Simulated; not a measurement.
## LaRhO₃ and a variant

Base: a computed structure from the Materials Project (it need not be an observed phase) whose atoms were relaxed with PBE, the cell held.

```
La Rh O
1.0
     5.76156    0.00000    0.00000
     0.00000    7.90194    0.00000
     0.00000    0.00000    5.50481
La Rh O
4 4 12
Direct
  0.56656 0.75000 0.48217
  0.93344 0.25000 0.98217
  0.06656 0.75000 0.01783
  0.43344 0.25000 0.51783
  0.00000 0.50000 0.50000
  0.50000 0.50000 0.00000
  0.50000 0.00000 0.00000
  0.00000 0.00000 0.50000
  0.19829 0.44915 0.80813
  0.30171 0.55085 0.30813
  0.69829 0.05085 0.69187
  0.80171 0.94915 0.19187
  0.80171 0.55085 0.19187
  0.69829 0.44915 0.69187
  0.30171 0.94915 0.30813
  0.19829 0.05085 0.80813
  0.02437 0.25000 0.39896
  0.47563 0.75000 0.89896
  0.52437 0.25000 0.10104
  0.97563 0.75000 0.60104
```

Sites (sets of like atoms) are named by element and the number of their first atom in this list.

Method: Kohn–Sham DFT, PBE, plane waves and PAW, scalar-relativistic, 420 eV cutoff, Γ-centred 4×3×4 k-points, Fermi–Dirac smearing 0.02 eV.

(1) Variant: atom 18 (O) moved by 0.10 Å along (0.100, 0.000, 0.000) Å. What happens to the gradients (10²¹ V/m²)?

Answers

(1) 

| site | atoms | V_zz base | η base | V_zz variant | η variant |
| --- | --- | --- | --- | --- | --- |
| La1 | 1 | -9.71 | 0.31 | -10.64 | 0.31 |
| La2 | 2 | -9.71 | 0.31 | -9.65 | 0.31 |
| La3 | 3 | -9.71 | 0.31 | -6.79 | 0.46 |
| La4 | 4 | -9.71 | 0.31 | -9.77 | 0.31 |
| Rh5 | 5, 8 | -2.34 | 0.46 | -2.38 | 0.48 |
| Rh6 | 6, 7 | -2.34 | 0.46 | -2.45 | 0.39 |
| O9 | 9, 16 | 11.43 | 0.30 | 11.35 | 0.31 |
| O10 | 10, 15 | 11.43 | 0.30 | 11.41 | 0.30 |
| O11 | 11, 14 | 11.43 | 0.30 | 11.45 | 0.30 |
| O12 | 12, 13 | 11.43 | 0.30 | 11.37 | 0.31 |
| O17 | 17 | 11.27 | 0.46 | 11.27 | 0.46 |
| O18 | 18 | 11.27 | 0.46 | 11.43 | 0.40 |
| O19 | 19 | 11.27 | 0.46 | 11.18 | 0.47 |
| O20 | 20 | 11.27 | 0.46 | 11.27 | 0.45 |

The largest change of V_zz is on La3, from -9.71 to -6.79. In per cent, |V_zz| changes by -30 to +10 on La, +2 to +5 on Rh, -1 to +1 on O (all sites that start above 0.5). The number of symmetry-distinct sites goes from 4 to 14.

Without spin–orbit coupling (the program notes it for La and Rh) the gradients can shift by some per cent, and by up to a factor of two, as the program warns. With these PAW files V_zz is typically within 2 to 3 % of all-electron values, but misses above 10 % occur on Rh.
For the variant: The atoms aren't relaxed after the move (largest force 0.4 eV/Å).

Timing: of two timed runs behind this (inputs of 20 atoms), the shorter needed 62 s of wall time and the longer 73 s, on one thread of Intel Xeon Platinum 8488C (Sapphire Rapids). Launch command: `dft run input.yaml --threads 1 --pin off --max-ram 3072MiB --backend cpu --events-out ev --progress --plain --runs-dir out`. The hosts were shared, so the times are rough. The program was a development build.
